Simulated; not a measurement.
The cell is a 6-atom cell of RuP2 (Pnnm) from a materials database; cell and atoms were relaxed with r2SCAN. The symmetry is Pnnm (No. 58, orthorhombic); a = 5.117 Å, b = 5.902 Å, c = 2.896 Å in the conventional setting, 14.58 Å³ an atom. P is surrounded by 1 P at 2.24 Å and 3 Ru at 2.36–2.37 Å; Ru is surrounded by 6 P at 2.36–2.37 Å.

```
P Ru
1.0
     5.11675    0.00000    0.00000
     0.00000    5.90234    0.00000
     0.00000    0.00000    2.89608
P Ru
4 2
Direct
  0.33716 0.87354 0.50000
  0.66284 0.12646 0.50000
  0.16284 0.37354 0.00000
  0.83716 0.62646 0.00000
  0.50000 0.50000 0.50000
  0.00000 0.00000 0.00000
```

The questions ask for values computed with an electronic-structure code on this geometry. Non-magnetic throughout; all numbers are computed.

Given (6×4×8 mesh): The r2SCAN gap is indirect, 0.62 eV (S–R (0.28 of the way from S) to Γ–Z (0.44 of the way from Γ)), below the direct gap of 1.13 eV at k = (0, 1/4, 1/4).

(1) What does LDA give for the gap (6×4×8 mesh)?

(2) How does the gap change from r2SCAN to PBE+SOC (6×4×8)?

(3) What does r2SCAN0 give for the gap (4×4×6 mesh)?

(4) Order these levels by the gap that they give, smallest first.
A. PBE0
B. LDA
C. HSE06
D. DDH-PBE0
E. r2SCAN0
F. r2SCAN

(5) How strongly does the crystal screen a field with clamped ions (r2SCAN)?

Results:

(1) LDA gives an indirect gap of 0.45 eV, from S–R (0.28 of the way from S) to Γ–Z (0.44 of the way from Γ); the least direct gap is 0.93 eV at k = (0, 1/4, 1/4). The gap differs by -0.17 eV from r2SCAN's.

(2) PBE+SOC gives an indirect gap of 0.49 eV, from T to Γ–Z (0.44 of the way from Γ); the least direct gap is 0.95 eV at k = (0, 1/4, 1/4). The gap differs by -0.13 eV from r2SCAN's.

(3) r2SCAN0 gives an indirect gap of 1.83 eV, from S–R (0.28 of the way from S) to Γ–Z (0.44 of the way from Γ); the least direct gap is 2.63 eV at k = (0, 1/4, 1/4). The gap differs by +1.21 eV from r2SCAN's.

(4) B (0.45 eV), F (0.62 eV), D (0.71 eV), C (1.06 eV), A (1.73 eV), E (1.83 eV).

(5) The electronic dielectric tensor ε∞ is 18.11, 19.02 and 15.06 along x, y and z. Born charges, averaged over directions: P +2.92, Ru -5.84 e.

Only the levels marked +SOC include spin-orbit coupling.

Where an edge lies off the special points, it is a point of the mesh or the k point where a search put PBE's edge or least direct gap, reused for the other functionals, whose own edges may lie a little apart.

Coordinates of k points refer to the reciprocal vectors of the primitive cell of the runs.

The meshes of the hybrids are coarse, so their gaps aren't converged to the digits shown.

PBE's own run along the path (0.50 eV) came before the search for the edges and missed one, so it isn't listed.

Cost: 12 timed runs behind this (inputs of 6 atoms) took 3.6 s to 2.9 min of wall time each (median 39 s), on 2 threads of AMD EPYC 7R13 (Zen 3), plus one NVIDIA H100 GPU for 5 of the runs. For example: LDA single point, 3.6 s on 2 threads; PBE band structure, 6.3 s on 2 threads; PBE relaxation, 11 s on 2 threads; r2SCAN relaxation, 28 s on 2 threads; r2SCAN0 single point, 63 s on one NVIDIA H100 GPU, with 2 threads; HSE06 single point, 73 s on one NVIDIA H100 GPU, with 2 threads. Each time covers all that its run computed. The hosts were shared, so the times are rough. The program was a development build.
